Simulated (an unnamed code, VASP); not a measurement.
# Al36N35 (V_N) in two plane-wave programs, part 2 of 2

Wanted: the spread between two codes on one cell, functional and k mesh. Of the first pair: The structure shown is the start of the unnamed-code relaxation below; VASP solves that cell, so the two are compared at the walk's first step.

VASP 6.6.1 and the unnamed code.

So far: Set-up; the unnamed code: relaxation, r2SCAN.

**3. VASP: single point, r2SCAN, start cell, pair 1**

Level of this step: r2SCAN, spin-polarised from a ferromagnetic start; plane waves and PAW (Al, N) (VASP).

The same cell, functional and mesh now go to VASP, with its own data sets.

Lines of VASP's logs that name or quote its potential files are left out.

The input, INCAR:

```
SYSTEM = Al36N35
PREC = Accurate
ENCUT = 580
EDIFF = 1E-06
NELM = 200
ISMEAR = 0
SIGMA = 0.01
LREAL = Auto
ALGO = Normal
METAGGA = R2SCAN
LASPH = .TRUE.
NELECT = 281
NBANDS = 192
ISPIN = 2
MAGMOM = -0 0 0 0 -0 0 0 0 0 0 -0 -0 -0 0.01 0 0 0 0.01 0 0 -0 0 0 0 -0 0 -0 0 -0 0.01 0 0 -0 -0 0 0 0.03 -0 0 -0 0.02 0 0 0 0 0 0 0 0.02 0.02 0 0.03 0.02 -0 0.03 0.02 0 0 0 0 -0 0 -0 0.02 0.02 0 0.03 0.03 0 0 -0
LORBIT = 11
LWAVE = .FALSE.
LCHARG = .FALSE.
ISIF = 2
ISYM = 0
NUPDOWN = 1
GGA_COMPAT = .FALSE.
LMIXTAU = .TRUE.
NCORE = 2
```

The input, POSCAR:

```
Al36N35
1.0
    9.3200881827      0.0000000860      0.0000000000
   -4.6600441658      8.0714330888      0.0000000000
    0.0000000000      0.0000000000      9.9571207050
Al N
36 35
Direct
    0.2269293014      0.1146755440      0.2465409502
    0.1137862485      0.2187543365      0.4990719855
    0.2180385206      0.1068297255      0.7465178158
    0.1062499967      0.2214780165      0.0022848267
    0.2203661560      0.4442451473      0.2448602435
    0.1127380908      0.5614575430      0.4987131468
    0.2282457359      0.4466531458      0.7505014975
    0.1118318514      0.5611896847      0.9988905724
    0.2252741097      0.7809090296      0.2537056720
    0.1099841328      0.8932470741      0.5013794799
    0.2245314765      0.7745671570      0.7473625379
    0.1099558087      0.8928170390      0.9970427490
    0.5536934030      0.1107237020      0.2448400569
    0.4406508619      0.2245654448      0.4996914417
    0.5501508490      0.1068220405      0.7515557179
    0.4390137976      0.2220425967      0.9991509890
    0.5608392661      0.4462984345      0.2470868912
    0.4411355861      0.5512339523      0.5030356815
    0.5504553185      0.4447258514      0.7485542478
    0.4428789368      0.5498479530      0.9980674428
    0.5550807658      0.7722142876      0.2500651618
    0.4491509966      0.8939663975      0.4975633164
    0.5569284476      0.7732571011      0.7500726587
    0.4493631843      0.8898485414      0.0023127464
    0.8872158064      0.1154299259      0.2499034685
    0.7733883452      0.2165371272      0.4982304772
    0.8873161337      0.1058877543      0.7470838428
    0.7790281292      0.2259669272      0.0035597936
    0.8926330896      0.4447979539      0.2458628425
    0.7805781451      0.5578996794      0.5039933881
    0.8942634574      0.4497331370      0.7501553131
    0.7784149958      0.5610194476      0.0009265023
    0.8885926949      0.7744536633      0.2455624545
    0.7826320242      0.8945648007      0.5002982436
    0.8900884999      0.7822493049      0.7529394513
    0.7782816488      0.8909178648      0.9948818834
    0.2262584515      0.1104383783      0.4432555485
    0.1054426044      0.2188216109      0.1923522931
    0.2264247061      0.1099050157      0.9424044639
    0.1149928809      0.2275877121      0.6926426026
    0.2194128422      0.4466189512      0.4433651184
    0.1088570677      0.5536227509      0.1857816185
    0.2245606218      0.4416524230      0.9432039922
    0.1143749489      0.5610918086      0.6926024304
    0.2189104768      0.7777398279      0.4364334961
    0.1109480452      0.8879874133      0.1854369405
    0.2242852440      0.7824237544      0.9437102631
    0.1055292923      0.8884154663      0.6905913068
    0.5575928012      0.1082822520      0.4434830239
    0.4432674339      0.2184944040      0.1864390374
    0.5520170228      0.1136764615      0.9411231698
    0.4419000532      0.2198460846      0.6948580021
    0.4474961575      0.5613201413      0.1885662588
    0.5526052523      0.4432075337      0.9448075682
    0.4408365338      0.5502405723      0.6879765951
    0.5530420817      0.7751523036      0.4359905969
    0.4494616908      0.8943695478      0.1894302636
    0.5545453890      0.7805940882      0.9365402184
    0.4490651507      0.8926015841      0.6873214861
    0.8938811146      0.1138990949      0.4374371999
    0.7802574026      0.2185532499      0.1901440242
    0.8933607591      0.1117940164      0.9372414252
    0.7828348327      0.2263366260      0.6928892603
    0.8904813962      0.4487766774      0.4368487768
    0.7729614026      0.5504873651      0.1923401410
    0.8898367601      0.4494717213      0.9378559602
    0.7757511126      0.5593206168      0.6888126802
    0.8904081134      0.7785514486      0.4355296203
    0.7719467204      0.8845556737      0.1914522337
    0.8862677451      0.7726000891      0.9376411391
    0.7768587802      0.8832459930      0.6893388363
```

The input, KPOINTS:

```
Points of the shifted mesh
1
Reciprocal
 0.2500000000  0.2500000000  0.2500000000 1
```

Potentials, in the order of the species: Al and N (PBE family, release 64).

The run is started by

```console
> mpirun -np 8 vasp_std
```

Numbers of over 12 decimals in the logs are rounded to 6 here.

What it wrote:

```text
[banner, memory and clock lines left out]
running    8 mpi-ranks, on    1 nodes
[...]
|                                                                             |
|               ----> ADVICE to this user running VASP <----                  |
|                                                                             |
|     You enforced a specific xc type in the INCAR file but a different       |
|     [... a line on the potential file left out ...]
|     I HOPE YOU KNOW WHAT YOU ARE DOING!                                     |
|                                                                             |

 LDA part: xc-table for (None), standard interpolation
 POSCAR, INCAR and KPOINTS ok, starting setup
[...]
entering main loop
       N       E                     dE             d eps       ncg     rms          rms(c)
DAV:   1     0.111250304867E+04    0.11125E+04   -0.14348E+05   768   0.149E+03
DAV:   2    -0.695423402939E+03   -0.18079E+04   -0.17320E+04   944   0.298E+02
DAV:   3    -0.841602676632E+03   -0.14618E+03   -0.14497E+03   928   0.914E+01
DAV:   4    -0.843976627680E+03   -0.23740E+01   -0.23661E+01   928   0.122E+01
DAV:   5    -0.844019952716E+03   -0.43325E-01   -0.43285E-01   936   0.156E+00BRMIX: very serious problems
 the old and the new charge density differ
 old charge density:   283.00000 new  281.00000
    0.528E+01
DAV:   6    -0.716593948852E+03    0.12743E+03   -0.29171E+02   888   0.332E+01    0.237E+01
DAV:   7    -0.691009976831E+03    0.25584E+02   -0.14226E+01   896   0.104E+01    0.133E+01
DAV:   8    -0.716283830280E+03   -0.25274E+02   -0.88174E+00   816   0.972E+00    0.758E+00
DAV:   9    -0.683267427051E+03    0.33016E+02   -0.91818E+00   800   0.834E+00    0.222E+00
[...]
DAV:  27    -0.690454925395E+03   -0.50515E-05   -0.45719E-06   832   0.635E-03    0.700E-03
DAV:  28    -0.690454924259E+03    0.11358E-05   -0.60541E-07   432   0.214E-03    0.538E-03
DAV:  29    -0.690454923507E+03    0.75174E-06   -0.25941E-07   432   0.128E-03
   1 F= -.69045492E+03 E0= -.69045492E+03  d E =-.533801E-11  mag=     1.0000
```

Hardware: 8 MPI ranks of AMD EPYC 7R43 (Zen 3), shared host.

OUTCAR, selected parts (step 3):

```text
  FREE ENERGIE OF THE ION-ELECTRON SYSTEM (eV)
  ---------------------------------------------------
  free  energy   TOTEN  =      -690.4549235075 eV

  energy  without entropy=     -690.4549235075  energy(sigma->0) =     -690.45492351

 magnetization (x)
# of ion       s       p       d       tot
------------------------------------------
    1       -0.000  -0.000   0.000  -0.001
    2       -0.000   0.000   0.000   0.000
    3       -0.000   0.001   0.000   0.000
    4       -0.000  -0.000   0.000  -0.001
    5       -0.000  -0.000   0.000  -0.001
    6       -0.000   0.001   0.000   0.000
    7       -0.000   0.000   0.000   0.000
    8       -0.001   0.000   0.000  -0.000
    9       -0.000   0.000   0.000  -0.000
   10       -0.000   0.001   0.000   0.001
   11       -0.001   0.001   0.000   0.000
   12       -0.001  -0.000   0.000  -0.001
   13       -0.000  -0.000   0.000  -0.000
[...]
--------------------------------------------------
tot          0.007   0.642   0.000   0.649
```

The run ends at a pressure of -4.10 GPa, with forces up to 2.5 eV/Å.

**4. Differences**

Known differences besides the potentials themselves: VASP starts from the moments at which the unnamed code ended; VASP keeps PBE cores, the unnamed code makes them for the functional; fixed occupations in the unnamed code, narrow Gaussian smearing in VASP; the cutoff is 500 eV in the unnamed code and 580 eV in VASP (PREC = Accurate, projectors in real space). Total energies have different zeros and are not compared.

Forces on 8 of the 71 atoms, those with the largest forces and the largest differences (eV/Å; atoms numbered as in POSCAR):

| atom | unnamed code x, y, z | VASP x, y, z |
| --- | --- | --- |
| Al14 | 1.536, -1.524, 1.036 | 1.549, -1.489, 1.027 |
| Al17 | -1.430, -0.551, -1.646 | -1.451, -0.566, -1.613 |
| Al18 | -1.540, 1.453, -0.726 | -1.512, 1.440, -0.734 |
| Al25 | 0.935, -1.766, -0.050 | 0.944, -1.775, -0.048 |
| N49 | -1.469, 1.617, -1.301 | -1.468, 1.620, -1.312 |
| N50 | 0.004, 1.362, 1.659 | 0.005, 1.358, 1.641 |
| N53 | 0.374, -2.026, 0.753 | 0.363, -2.031, 0.738 |
| N65 | 0.822, 0.409, 0.024 | 0.854, 0.429, 0.010 |

The forces differ by 11 meV/Å r.m.s., which is 1.3 % of the r.m.s. force of 0.821 eV/Å (both taken over all components). Moments aren't recorded for both runs of this pair, so they may hold unlike magnetic states. The cell carries a charge of +2 e against a uniform background, so its pressure also hangs on how the neutralising background is counted, and in a defect's cell a gap may be the spacing between its levels.

**5. The unnamed code: relaxation, r2SCAN**

This run makes the geometry at which the two programs are then compared.

The structure compared here is the end of the unnamed-code relaxation.

This is the run of step 2 again, met here at its other cell.

**6. VASP: single point, r2SCAN, relaxed atoms in a fixed cell, pair 2**

The same cell, functional and mesh now go to VASP, with its own data sets.

INCAR is that of step 3.

The input, POSCAR:

```
Al36N35
1.0
    9.3200881832      0.0000000912      0.0000000000
   -4.6600441706      8.0714330866      0.0000000000
    0.0000000000      0.0000000000      9.9571207100
Al N
36 35
Direct
    0.2208067061      0.1109906349      0.2482316560
    0.1097987099      0.2217500905      0.5005452600
    0.2193241583      0.1103487644      0.7508348983
    0.1103788250      0.2222027179      0.9997466305
    0.2208579753      0.4437275081      0.2481240298
    0.1116750378      0.5565603900      0.4995615778
    0.2193749338      0.4429044283      0.7508370388
    0.1115220071      0.5564994690      0.9998893997
    0.2224203808      0.7781431487      0.2487432852
    0.1115197070      0.8890242645      0.4994136761
    0.2224032370      0.7781695700      0.7500239281
    0.1115319229      0.8890324202      0.9999202942
    0.5567871109      0.1110469347      0.2481650954
    0.4334885366      0.2005663749      0.5066298293
    0.5575779600      0.1104585298      0.7507955820
    0.4418883381      0.2173822802      0.9961542016
    0.5557360400      0.4448455628      0.2090902292
    0.4338475936      0.5667376924      0.5067104716
    0.5557117670      0.4448507458      0.7524799151
    0.4419542835      0.5586036457      0.9960659812
    0.5568222226      0.7796923698      0.2481204667
    0.4440021093      0.8888769919      0.4995621284
    0.5576680632      0.7812101176      0.7508492653
    0.4440642316      0.8890523035      0.9998904394
    0.8890313943      0.1115286324      0.2488879749
    0.7786642245      0.2218917982      0.5005449483
    0.8890276259      0.1115372300      0.7502217678
    0.7783062997      0.2222517316      0.9997160132
    0.8895225438      0.4437796086      0.2481649605
    0.7999302050      0.5670346707      0.5066115804
    0.8901188309      0.4429782425      0.7507990954
    0.7831880594      0.5586739288      0.9961542775
    0.8895818380      0.7797565966      0.2482332580
    0.7788067984      0.8907603170      0.5005445300
    0.8902085378      0.7812308873      0.7508253141
    0.7783723872      0.8901870584      0.9997505391
    0.2225737191      0.1124667377      0.4395880359
    0.1115639571      0.2225040518      0.1903238715
    0.2212470693      0.1110231296      0.9400684925
    0.1112146556      0.2223197868      0.6900064343
    0.2225879238      0.4440608936      0.4395092901
    0.1113633544      0.5556629751      0.1906772206
    0.2212513353      0.4446868292      0.9400264658
    0.1114081614      0.5556929601      0.6891829306
    0.2222362752      0.7783217513      0.4400203961
    0.1113780948      0.8891957434      0.1906813250
    0.2222087408      0.7783597244      0.9402685479
    0.1114126606      0.8891436773      0.6891227846
    0.5563353728      0.1127242268      0.4394879397
    0.4435638940      0.2202298180      0.1897409822
    0.5557770248      0.1110884756      0.9400212524
    0.4451701270      0.2234736072      0.6912820782
    0.4436157188      0.5569072546      0.1895334355
    0.5555439484      0.4450202610      0.9459020174
    0.4452576987      0.5553422776      0.6914474412
    0.5564940701      0.7779823169      0.4394964946
    0.4449073496      0.8891904643      0.1906816728
    0.5558910928      0.7793209228      0.9400536543
    0.4448624378      0.8891703815      0.6891865426
    0.8889114616      0.1116430226      0.4398225397
    0.7779917583      0.2225615661      0.1903130577
    0.8888489901      0.1117125974      0.9402591201
    0.7781714653      0.2223999298      0.6899891554
    0.8878213500      0.4442167475      0.4394821799
    0.7803447701      0.5570239094      0.1897436681
    0.8894720354      0.4447677801      0.9400293561
    0.7770977704      0.5553698660      0.6912970285
    0.8880877626      0.7779789680      0.4395951184
    0.7780667404      0.8889904744      0.1903436038
    0.8895475216      0.7793158912      0.9400736090
    0.7782314112      0.8893528630      0.6900159862
```

KPOINTS is that of step 3.

The run is started by

```console
> mpirun -np 8 vasp_std
```

What it wrote:

```text
[banner, memory and clock lines left out]
running    8 mpi-ranks, on    1 nodes
[...]
[... a notice as in an earlier step ...]

 LDA part: xc-table for (None), standard interpolation
 POSCAR, INCAR and KPOINTS ok, starting setup
[...]
entering main loop
       N       E                     dE             d eps       ncg     rms          rms(c)
DAV:   1     0.111845707857E+04    0.11185E+04   -0.14356E+05   768   0.149E+03
DAV:   2    -0.697037321041E+03   -0.18155E+04   -0.17392E+04   944   0.299E+02
DAV:   3    -0.843651379717E+03   -0.14661E+03   -0.14541E+03   936   0.914E+01
DAV:   4    -0.846060342252E+03   -0.24090E+01   -0.24012E+01   920   0.123E+01
DAV:   5    -0.846106115927E+03   -0.45774E-01   -0.45726E-01   968   0.161E+00BRMIX: very serious problems
 the old and the new charge density differ
 old charge density:   283.00000 new  281.00000
    0.528E+01
DAV:   6    -0.719915908045E+03    0.12619E+03   -0.29048E+02   880   0.331E+01    0.235E+01
DAV:   7    -0.694473511390E+03    0.25442E+02   -0.13478E+01   896   0.101E+01    0.133E+01
DAV:   8    -0.719625314166E+03   -0.25152E+02   -0.93865E+00   808   0.982E+00    0.769E+00
DAV:   9    -0.687105878003E+03    0.32519E+02   -0.95506E+00   800   0.835E+00    0.206E+00
[...]
DAV:  22    -0.693894693920E+03   -0.13155E-04   -0.40979E-06   744   0.737E-03    0.344E-03
DAV:  23    -0.693894696443E+03   -0.25228E-05   -0.13560E-06   560   0.416E-03    0.312E-03
DAV:  24    -0.693894696400E+03    0.42568E-07   -0.21890E-07   488   0.147E-03
   1 F= -.69389470E+03 E0= -.69389470E+03  d E =-.124238E-18  mag=     1.0000
```

From OUTCAR (step 6):

```text
  FREE ENERGIE OF THE ION-ELECTRON SYSTEM (eV)
  ---------------------------------------------------
  free  energy   TOTEN  =      -693.8946964000 eV

  energy  without entropy=     -693.8946964000  energy(sigma->0) =     -693.89469640

 magnetization (x)
# of ion       s       p       d       tot
------------------------------------------
    1       -0.000  -0.000   0.000  -0.000
    2        0.000  -0.000   0.000  -0.000
    3       -0.000   0.000   0.000   0.000
    4        0.000  -0.000   0.000   0.000
    5       -0.000  -0.000   0.000  -0.000
    6        0.001   0.002   0.000   0.003
    7        0.000   0.000   0.000   0.001
    8       -0.000  -0.000   0.000  -0.000
    9       -0.000   0.000   0.000   0.000
   10       -0.000   0.001   0.000   0.001
   11       -0.000  -0.000   0.000  -0.000
   12       -0.000  -0.000   0.000  -0.000
   13       -0.000  -0.000   0.000  -0.000
[...]
--------------------------------------------------
tot          0.035   0.321   0.000   0.356
```

The run ends at a pressure of -3.62 GPa, with forces up to 0.020 eV/Å.

**7. Comparison**

Both answers:

| quantity | unnamed code | VASP | difference |
| --- | --- | --- | --- |
| total moment, fixed by the input (μB) | 1.00 | 1.00 | 0.00 |

The largest component of a force difference here is 17 meV/Å. The cell carries a charge of +2 e against a uniform background, so its pressure also hangs on how the neutralising background is counted, and in a defect's cell a gap may be the spacing between its levels.

**8. Outcome**

```
r.m.s. force difference (single point, r2SCAN, start cell, pair 1)                                           : 1.3 % of the r.m.s. force
difference in total moment, fixed by the input (single point, r2SCAN, relaxed atoms in a fixed cell, pair 2) : 0 μB
```

The r.m.s. force difference is 1.3 % of the r.m.s. force (single point, r2SCAN, start cell, pair 1), within the 3 % picked in this series as the mark of a large difference. The single point, r2SCAN, relaxed atoms in a fixed cell, pair 2 pair compares unlike magnetic states, so its differences don't measure the programs. Such differences can come from data sets, numerical settings and the points named under the comparisons, not from the functional's error against experiment.

[Lines on the potential files, build, host, timing and source positions are cut from VASP's logs without a mark.]

[Logs are printed without paths, hosts, clocks, repeated set-up lines and the standing remarks that a program may print on its own settings, such as how far it seeks lower states.]

[Hosts, paths, dates, database ids (printed as entryN), source tags and the programs' standing remarks are cut or masked in the printed files.]

[VASP runs that did not converge can be left out without a line of their own.]
